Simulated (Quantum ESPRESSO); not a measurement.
# MoPt (P-6m2) in Quantum ESPRESSO: a series of runs

The runs below take MoPt through band structure, with PBEsol.

All numbers are computed with Quantum ESPRESSO 7.5; they aren't measurements. Logs are shortened: lines on timing, memory, paths and dates and some standing lists are left out, and cuts for length are marked.

**1. The structure**

Symmetry: P-6m2, No. 187, hexagonal system. The conventional cell has a = 2.821 Å, b = 2.821 Å, c = 4.527 Å, α = 90.00°, β = 90.00°, γ = 120.00°. Pt (site symmetry -6m2) is surrounded by 6 Mo at 2.79 Å and 6 Pt at 2.82 Å. Mo (site symmetry -6m2) is surrounded by 6 Pt at 2.79 Å and 6 Mo at 2.82 Å.

The cell comes from a database or a generator and needn't be the stable form of this composition.

**2. Band structure, PBEsol**

Contents of pw.in:

```
&CONTROL
  calculation = 'scf'
  prefix = 'pwscf'
  outdir = './tmp'
  pseudo_dir = './pseudo'
  tprnfor = .true.
  tstress = .true.
  disk_io = 'low'
/
&SYSTEM
  ibrav = 0
  celldm(1) = 8
  nat = 2
  ntyp = 2
  ecutwfc = 84
  nbnd = 24
  occupations = 'smearing'
  smearing = 'fd'
  degauss = 0.00367493
/
&ELECTRONS
  conv_thr = 4d-10
  electron_maxstep = 120
  mixing_beta = 0.5
/
ATOMIC_SPECIES
Pt   195.0840 Pt.upf
Mo    95.9500 Mo.upf
CELL_PARAMETERS alat
  0.6664768127924   0.0000000000000   0.0000000000000
 -0.3332384063962   0.5771858508963   0.0000000000000
  0.0000000000000   0.0000000000000   1.0693695577600
ATOMIC_POSITIONS crystal
Pt     0.3333333333    0.6666666667    0.5000000000
Mo     0.6666666667    0.3333333333    0.0000000000
K_POINTS automatic
11 11 6 0 0 0
```

Contents of pp_density.in:

```
&INPUTPP
  prefix = 'pwscf'
  outdir = './tmp'
  filplot = 'density.dat'
  plot_num = 0
/
&PLOT
  nfile = 1
  filepp(1) = 'density.dat'
  iflag = 3
  output_format = 6
  fileout = 'density.cube'
/
```

Contents of pp_potential.in:

```
&INPUTPP
  prefix = 'pwscf'
  outdir = './tmp'
  filplot = 'potential.dat'
  plot_num = 11
/
&PLOT
  nfile = 1
  filepp(1) = 'potential.dat'
  iflag = 3
  output_format = 6
  fileout = 'potential.cube'
/
```

Contents of pp_elf.in:

```
&INPUTPP
  prefix = 'pwscf'
  outdir = './tmp'
  filplot = 'elf.dat'
  plot_num = 8
/
&PLOT
  nfile = 1
  filepp(1) = 'elf.dat'
  iflag = 3
  output_format = 6
  fileout = 'elf.cube'
/
```

Contents of bands.in:

```
&CONTROL
  calculation = 'bands'
  prefix = 'pwscf'
  outdir = './tmp'
  pseudo_dir = './pseudo'
  disk_io = 'low'
  verbosity = 'high'
/
&SYSTEM
  ibrav = 0
  celldm(1) = 8
  nat = 2
  ntyp = 2
  ecutwfc = 84
  nbnd = 24
  occupations = 'smearing'
  smearing = 'fd'
  degauss = 0.00367493
/
&ELECTRONS
  conv_thr = 1d-08
  electron_maxstep = 120
  mixing_beta = 0.5
  diago_full_acc = .true.
  startingwfc = 'random'
/
ATOMIC_SPECIES
Pt   195.0840 Pt.upf
Mo    95.9500 Mo.upf
CELL_PARAMETERS alat
  0.6664768127924   0.0000000000000   0.0000000000000
 -0.3332384063962   0.5771858508963   0.0000000000000
  0.0000000000000   0.0000000000000   1.0693695577600
ATOMIC_POSITIONS crystal
Pt     0.3333333333    0.6666666667    0.5000000000
Mo     0.6666666667    0.3333333333    0.0000000000
K_POINTS crystal
60
 0.0000000000  0.0000000000  0.0000000000 1
 0.0714285714  0.0000000000  0.0000000000 1
 0.1428571429  0.0000000000  0.0000000000 1
 0.2142857143  0.0000000000  0.0000000000 1
 0.2857142857  0.0000000000  0.0000000000 1
 0.3571428571  0.0000000000  0.0000000000 1
 0.4285714286  0.0000000000  0.0000000000 1
 0.5000000000  0.0000000000  0.0000000000 1
 0.4583333333  0.0833333333  0.0000000000 1
 0.4166666667  0.1666666667  0.0000000000 1
 0.3750000000  0.2500000000  0.0000000000 1
 0.3333333333  0.3333333333  0.0000000000 1
 0.2962962963  0.2962962963  0.0000000000 1
 0.2592592593  0.2592592593  0.0000000000 1
 0.2222222222  0.2222222222  0.0000000000 1
 0.1851851852  0.1851851852  0.0000000000 1
 0.1481481481  0.1481481481  0.0000000000 1
 0.1111111111  0.1111111111  0.0000000000 1
 0.0740740741  0.0740740741  0.0000000000 1
 0.0370370370  0.0370370370  0.0000000000 1
 0.0000000000  0.0000000000  0.0000000000 1
 0.0000000000  0.0000000000  0.1250000000 1
 0.0000000000  0.0000000000  0.2500000000 1
 0.0000000000  0.0000000000  0.3750000000 1
 0.0000000000  0.0000000000  0.5000000000 1
 0.0625000000  0.0000000000  0.5000000000 1
 0.1250000000  0.0000000000  0.5000000000 1
 0.1875000000  0.0000000000  0.5000000000 1
 0.2500000000  0.0000000000  0.5000000000 1
 0.3125000000  0.0000000000  0.5000000000 1
 0.3750000000  0.0000000000  0.5000000000 1
 0.4375000000  0.0000000000  0.5000000000 1
 0.5000000000  0.0000000000  0.5000000000 1
 0.4666666667  0.0666666667  0.5000000000 1
 0.4333333333  0.1333333333  0.5000000000 1
 0.4000000000  0.2000000000  0.5000000000 1
 0.3666666667  0.2666666667  0.5000000000 1
 0.3333333333  0.3333333333  0.5000000000 1
 0.3030303030  0.3030303030  0.5000000000 1
 0.2727272727  0.2727272727  0.5000000000 1
 0.2424242424  0.2424242424  0.5000000000 1
 0.2121212121  0.2121212121  0.5000000000 1
 0.1818181818  0.1818181818  0.5000000000 1
 0.1515151515  0.1515151515  0.5000000000 1
 0.1212121212  0.1212121212  0.5000000000 1
 0.0909090909  0.0909090909  0.5000000000 1
 0.0606060606  0.0606060606  0.5000000000 1
 0.0303030303  0.0303030303  0.5000000000 1
 0.0000000000  0.0000000000  0.5000000000 1
 0.5000000000  0.0000000000  0.5000000000 1
 0.5000000000  0.0000000000  0.4000000000 1
 0.5000000000  0.0000000000  0.3000000000 1
 0.5000000000  0.0000000000  0.2000000000 1
 0.5000000000  0.0000000000  0.1000000000 1
 0.5000000000  0.0000000000  0.0000000000 1
 0.3333333333  0.3333333333  0.0000000000 1
 0.3333333333  0.3333333333  0.1250000000 1
 0.3333333333  0.3333333333  0.2500000000 1
 0.3333333333  0.3333333333  0.3750000000 1
 0.3333333333  0.3333333333  0.5000000000 1
```

Potentials or basis: PseudoDojo 0.4.1 SR PBEsol standard.

Started as:

```
$ OMP_NUM_THREADS=1 mpirun -n 2 pw.x -nk 2 -in pw.in > pw.out
$ OMP_NUM_THREADS=1 mpirun -n 1 pp.x -in pp_density.in > pp_density.out
$ OMP_NUM_THREADS=1 mpirun -n 1 pp.x -in pp_potential.in > pp_potential.out
$ OMP_NUM_THREADS=1 mpirun -n 1 pp.x -in pp_elf.in > pp_elf.out
$ OMP_NUM_THREADS=1 mpirun -n 2 pw.x -nk 2 -in bands.in > bands.out
```

pw.out:

```text
This program is part of the open-source Quantum ESPRESSO suite
     for quantum simulation of materials; please cite
[... 6 lines left out ...]
     using ibrav=0 with symmetry is DISCOURAGED, use correct ibrav instead

     K-points division:     npool     =       2
     Subspace diagonalization in iterative solution of the eigenvalue problem:
     a serial algorithm will be used

     G-vector sticks info
     --------------------
     sticks:   dense  smooth     PW     G-vecs:    dense   smooth      PW
     Sum         661     661    199                21925    21925    3573

     Using Slab Decomposition

     bravais-lattice index     =            0
     lattice parameter (alat)  =       8.0000  a.u.
     unit-cell volume          =     210.6195 (a.u.)^3
     number of atoms/cell      =            2
     number of atomic types    =            2
     number of electrons       =        32.00
     number of Kohn-Sham states=           24
     kinetic-energy cutoff     =      84.0000  Ry
     charge density cutoff     =     336.0000  Ry
     scf convergence threshold =      4.0E-10
     mixing beta               =       0.5000
     number of iterations used =            8  plain     mixing
     Exchange-correlation= PBESOL
                           (   1   4  10   8   0   0   0)

     celldm(1)=   8.000000  celldm(2)=   0.000000  celldm(3)=   0.000000
     celldm(4)=   0.000000  celldm(5)=   0.000000  celldm(6)=   0.000000

     crystal axes: (cart. coord. in units of alat)
               a(1) = (   0.666477   0.000000   0.000000 )
               a(2) = (  -0.333238   0.577186   0.000000 )
               a(3) = (   0.000000   0.000000   1.069370 )

     reciprocal axes: (cart. coord. in units 2 pi/alat)
               b(1) = (  1.500427  0.866272 -0.000000 )
               b(2) = (  0.000000  1.732544  0.000000 )
               b(3) = (  0.000000 -0.000000  0.935130 )

     PseudoPot. # 1 for Pt read from file:
     Pt.upf
     Pseudo is Norm-conserving + core correction, Zval = 18.0
     Generated using ONCVPSP code by D. R. Hamann
     Using radial grid of 1358 points,  8 beta functions with:
                l(1) =   0
                l(2) =   0
                l(3) =   1
                l(4) =   1
                l(5) =   2
                l(6) =   2
                l(7) =   3
                l(8) =   3

     PseudoPot. # 2 for Mo read from file:
     Mo.upf
     Pseudo is Norm-conserving + core correction, Zval = 14.0
     Generated using ONCVPSP code by D. R. Hamann
     Using radial grid of 1640 points,  6 beta functions with:
                l(1) =   0
                l(2) =   0
                l(3) =   1
                l(4) =   1
                l(5) =   2
                l(6) =   2

     atomic species   valence    mass     pseudopotential
     Pt               18.00   195.08400     Pt( 1.00)
     Mo               14.00    95.95000     Mo( 1.00)

     12 Sym. Ops. (no inversion) found

   Cartesian axes

     site n.     atom                  positions (alat units)
         1        Pt     tau(   1) = (  -0.0000000   0.3847906   0.5346848  )
         2        Mo     tau(   2) = (   0.3332384   0.1923953   0.0000000  )

     number of k points=    64  Fermi-Dirac smearing, width (Ry)=  0.0037
                       cart. coord. in units 2pi/alat
        k(    1) = (   0.0000000   0.0000000   0.0000000), wk =   0.0027548
        k(    2) = (   0.0000000   0.0000000   0.1558551), wk =   0.0055096
        k(    3) = (   0.0000000   0.0000000   0.3117101), wk =   0.0055096
        k(    4) = (   0.0000000   0.0000000  -0.4675652), wk =   0.0027548
        k(    5) = (   0.0000000   0.1575040   0.0000000), wk =   0.0165289
        k(    6) = (   0.0000000   0.1575040   0.1558551), wk =   0.0330579
[... 56 lines left out ...]
        k(   63) = (   0.4092074   0.8662721   0.3117101), wk =   0.0330579
        k(   64) = (   0.4092074   0.8662721  -0.4675652), wk =   0.0165289

     Dense  grid:    21925 G-vectors     FFT dimensions: (  32,  32,  50)

     Initial potential from superposition of free atoms

     starting charge      31.9986, renormalised to      32.0000
     Starting wfcs are   20 randomized atomic wfcs +    4 random wfcs

     Self-consistent Calculation

     iteration #  1     ecut=    84.00 Ry     beta= 0.50
     Davidson diagonalization with overlap
     ethr =  1.00E-02,  avg # of iterations =  4.3

     total energy              =    -401.50585200 Ry
     estimated scf accuracy    <       0.46662837 Ry

     iteration #  2     ecut=    84.00 Ry     beta= 0.50
     Davidson diagonalization with overlap
     ethr =  1.46E-03,  avg # of iterations =  2.1

     total energy              =    -401.47647395 Ry
     estimated scf accuracy    <       1.65484249 Ry

     iteration #  3     ecut=    84.00 Ry     beta= 0.50
     Davidson diagonalization with overlap
     ethr =  1.46E-03,  avg # of iterations =  1.9

     total energy              =    -401.68611521 Ry
     estimated scf accuracy    <       0.02462249 Ry

     iteration #  4     ecut=    84.00 Ry     beta= 0.50
     Davidson diagonalization with overlap
     ethr =  7.69E-05,  avg # of iterations =  3.0

     total energy              =    -401.68904128 Ry
     estimated scf accuracy    <       0.00284485 Ry

     iteration #  5     ecut=    84.00 Ry     beta= 0.50
     Davidson diagonalization with overlap
     ethr =  8.89E-06,  avg # of iterations =  3.9
[... 15 lines left out ...]
     total energy              =    -401.68973099 Ry
     estimated scf accuracy    <       0.00000054 Ry

     iteration #  8     ecut=    84.00 Ry     beta= 0.50
     Davidson diagonalization with overlap
     ethr =  1.70E-09,  avg # of iterations =  1.6

     total energy              =    -401.68973099 Ry
     estimated scf accuracy    <       0.00000019 Ry

     iteration #  9     ecut=    84.00 Ry     beta= 0.50
     Davidson diagonalization with overlap
     ethr =  5.79E-10,  avg # of iterations =  1.6

     total energy              =    -401.68973102 Ry
     estimated scf accuracy    <       0.00000003 Ry

     iteration # 10     ecut=    84.00 Ry     beta= 0.50
     Davidson diagonalization with overlap
     ethr =  1.04E-10,  avg # of iterations =  1.1

     End of self-consistent calculation

          k = 0.0000 0.0000 0.0000 (  2755 PWs)   bands (ev):

   -77.1010 -39.0612 -31.3340 -30.9754 -30.9754 -13.2534 -12.5425 -12.5425
    12.7502  15.6786  18.2858  18.2858  19.5711  19.6737  19.6737  21.3336
    21.3336  22.2836  24.1197  24.1197  30.3366  35.5174  37.6272  38.6233

          k = 0.0000 0.0000 0.1559 (  2743 PWs)   bands (ev):

   -77.1010 -39.0619 -31.3319 -30.9754 -30.9754 -13.2615 -12.5426 -12.5426
    12.9928  15.7853  18.2422  18.2422  19.3457  19.6092  19.6092  21.4826
    21.4988  21.4988  24.1313  24.1313  31.5528  35.1011  37.6422  38.8458

          k = 0.0000 0.0000 0.3117 (  2773 PWs)   bands (ev):

   -77.1010 -39.0632 -31.3278 -30.9753 -30.9753 -13.2776 -12.5429 -12.5429
    13.5680  16.0984  18.1732  18.1732  18.5768  19.4618  19.4618  20.3246
    21.8813  21.8813  24.0951  24.0951  33.9390  34.9963  36.6166  39.7498

          k = 0.0000 0.0000-0.4676 (  2760 PWs)   bands (ev):

   -77.1010 -39.0639 -31.3257 -30.9753 -30.9753 -13.2856 -12.5431 -12.5431
    13.9222  16.4360  17.8331  18.1465  18.1465  19.3828  19.3828  19.9481
    22.1063  22.1063  24.0364  24.0364  34.8451  35.0881  37.8544  38.1646

          k = 0.0000 0.1575 0.0000 (  2753 PWs)   bands (ev):

   -77.0997 -39.0493 -31.3308 -30.9991 -30.9813 -13.2425 -12.6274 -12.5617
    13.0414  15.8808  18.0809  18.4921  19.2971  19.5647  19.7661  21.1638
    21.5917  21.6687  24.1553  25.1889  30.2992  36.0557  37.9844  38.9920
[... 333 lines left out ...]
   -77.0823 -38.8910 -31.2888 -31.2091 -31.1528 -13.3483 -13.1502 -13.0972
    16.3380  16.8943  17.3858  17.9206  17.9544  20.0783  21.1279  22.7057
    23.3388  23.4858  26.1544  27.8002  29.1098  34.1898  35.1371  35.9067

          k = 0.4092 0.8663 0.1559 (  2757 PWs)   bands (ev):

   -77.0823 -38.8908 -31.2891 -31.2094 -31.1530 -13.3471 -13.1498 -13.0953
    16.4206  16.9825  17.3075  17.6010  18.1764  20.0858  21.1707  22.5496
    22.8945  23.5716  26.6239  27.9825  29.5289  33.2915  33.8344  35.5192

          k = 0.4092 0.8663 0.3117 (  2730 PWs)   bands (ev):

   -77.0823 -38.8905 -31.2896 -31.2101 -31.1534 -13.3446 -13.1489 -13.0914
    16.5433  17.0559  17.3150  17.3694  18.2844  20.1055  21.2061  21.7741
    22.4604  23.9926  27.7529  27.9884  30.7378  31.5222  32.9058  34.3092

          k = 0.4092 0.8663-0.4676 (  2740 PWs)   bands (ev):

   -77.0823 -38.8903 -31.2898 -31.2105 -31.1536 -13.3434 -13.1484 -13.0895
    16.6759  16.7753  17.3623  17.5953  18.2552  20.1435  20.9223  21.6396
    22.2792  24.2327  27.6658  29.4128  29.8859  31.6017  32.5666  33.5680

     the Fermi energy is    22.0311 ev

!    total energy              =    -401.68973102 Ry
     estimated scf accuracy    <          3.0E-10 Ry
     smearing contrib. (-TS)   =      -0.00081343 Ry
     internal energy E=F+TS    =    -401.68891759 Ry

     The total energy is F=E-TS. E is the sum of the following terms:
     one-electron contribution =     -78.27245499 Ry
     hartree contribution      =      59.35371204 Ry
     xc contribution           =     -67.71886275 Ry
     ewald contribution        =    -315.05131189 Ry

     convergence has been achieved in  10 iterations

     Forces acting on atoms (cartesian axes, Ry/au):

     atom    1 type  1   force =     0.00000000    0.00000000    0.00000000
     atom    2 type  2   force =     0.00000000    0.00000000    0.00000000

     Total force =     0.000000     Total SCF correction =     0.000000

     Computing stress (Cartesian axis) and pressure

          total   stress  (Ry/bohr**3)                   (kbar)     P=     -108.76
  -0.00075648   0.00000000  -0.00000000         -111.28        0.00       -0.00
   0.00000000  -0.00075648  -0.00000000            0.00     -111.28       -0.00
   0.00000000  -0.00000000  -0.00070509            0.00       -0.00     -103.72

=------------------------------------------------------------------------------=
   JOB DONE.
=------------------------------------------------------------------------------=
```

Wall time 44 s (2 MPI ranks of Intel Xeon Platinum 8259CL at 2.50GHz (Skylake/Cascade Lake), shared host); peak memory 0.2 GiB.

Results:

```yaml
Free_energy: -5465.2672 eV
Pressure: -10.9 GPa
Band_gap_on_the_k_mesh: none (metal or under the smearing width)
```

Levels at the corners of the path, in eV from the Fermi level:
| point | band 13 | band 14 | band 15 | band 16 | band 17 | band 18 | band 19 | band 20 |
| --- | --- | --- | --- | --- | --- | --- | --- | --- |
| Γ | -2.46 | -2.36 | -2.36 | -0.70 | -0.70 | 0.25 | 2.09 | 2.09 |
| M | -2.50 | -2.12 | -1.52 | -0.41 | 2.32 | 2.76 | 3.82 | 5.61 |
| K | -4.11 | -1.96 | -0.70 | 0.52 | 1.36 | 1.40 | 4.13 | 6.00 |
| Γ | -2.46 | -2.36 | -2.36 | -0.70 | -0.70 | 0.25 | 2.09 | 2.09 |
| A | -3.88 | -2.65 | -2.65 | -2.08 | 0.08 | 0.08 | 2.01 | 2.01 |
| L | -2.73 | -0.85 | -0.48 | 0.61 | 0.98 | 1.81 | 3.60 | 3.84 |
| H | -4.06 | -1.65 | -1.16 | -0.57 | 0.17 | 2.16 | 6.28 | 7.39 |
| A | -3.88 | -2.65 | -2.65 | -2.08 | 0.08 | 0.08 | 2.01 | 2.01 |
| L | -2.73 | -0.85 | -0.48 | 0.61 | 0.98 | 1.81 | 3.60 | 3.84 |
| M | -2.50 | -2.12 | -1.52 | -0.41 | 2.32 | 2.76 | 3.82 | 5.61 |
| K | -4.11 | -1.96 | -0.70 | 0.52 | 1.36 | 1.40 | 4.13 | 6.00 |
| H | -4.06 | -1.65 | -1.16 | -0.57 | 0.17 | 2.16 | 6.28 | 7.39 |

Caveat: spin-orbit coupling is left out, which moves the levels of the heavy elements.

**3. Band structure, PBEsol, spin-orbit coupling, no magnetisation**

Changes to pw.in since step 2:

```diff
@@ -15,3 +15,3 @@
   ecutwfc = 84
-  nbnd = 24
+  nbnd = 48
   occupations = 'smearing'
@@ -19,2 +19,4 @@
   degauss = 0.00367493
+  noncolin = .true.
+  lspinorb = .true.
 /
```

Changes to bands.in since step 2:

```diff
@@ -14,3 +14,3 @@
   ecutwfc = 84
-  nbnd = 24
+  nbnd = 48
   occupations = 'smearing'
@@ -18,2 +18,4 @@
   degauss = 0.00367493
+  noncolin = .true.
+  lspinorb = .true.
 /
```

Potentials or basis: PseudoDojo 0.4 FR PBEsol standard.

Started as:

```
$ OMP_NUM_THREADS=1 mpirun -n 2 pw.x -nk 2 -in pw.in > pw.out
$ OMP_NUM_THREADS=1 mpirun -n 2 pw.x -nk 2 -in bands.in > bands.out
```

Run time: 3.4 min. Hardware: 2 MPI ranks of Intel Xeon Platinum 8259CL at 2.50GHz (Skylake/Cascade Lake), shared host; peak memory 0.48 GiB.

It converged, with:

```yaml
Free_energy: -5471.1977 eV
Pressure: -10.6 GPa
Band_gap_on_the_k_mesh: none (metal or under the smearing width)
```

Stress tensor (GPa, compression positive):
```
-10.65   0.00   0.00
  0.00 -10.65   0.00
  0.00   0.00 -10.40
```

Levels at the corners of the path, in eV from the Fermi level:
```csv
point,band 28,band 29,band 30,band 31,band 32,band 33,band 34,band 35,band 36,band 37
Γ,-2.14,-2.01,-2.01,-0.79,-0.79,-0.61,-0.61,0.16,0.16,2.00
M,-2.08,-1.54,-1.54,-0.45,-0.45,2.31,2.31,2.80,2.80,3.83
K,-1.95,-0.80,-0.59,0.39,0.57,1.08,1.40,1.56,1.56,4.09
Γ,-2.14,-2.01,-2.01,-0.79,-0.79,-0.61,-0.61,0.16,0.16,2.00
A,-2.72,-2.41,-2.41,-2.12,-2.12,0.08,0.08,0.12,0.12,1.99
L,-0.99,-0.49,-0.49,0.56,0.56,0.99,0.99,1.75,1.75,3.62
H,-1.65,-1.38,-0.95,-0.68,-0.49,0.12,0.22,2.12,2.23,5.88
A,-2.72,-2.41,-2.41,-2.12,-2.12,0.08,0.08,0.12,0.12,1.99
L,-0.99,-0.49,-0.49,0.56,0.56,0.99,0.99,1.75,1.75,3.62
M,-2.08,-1.54,-1.54,-0.45,-0.45,2.31,2.31,2.80,2.80,3.83
K,-1.95,-0.80,-0.59,0.39,0.57,1.08,1.40,1.56,1.56,4.09
H,-1.65,-1.38,-0.95,-0.68,-0.49,0.12,0.22,2.12,2.23,5.88
```
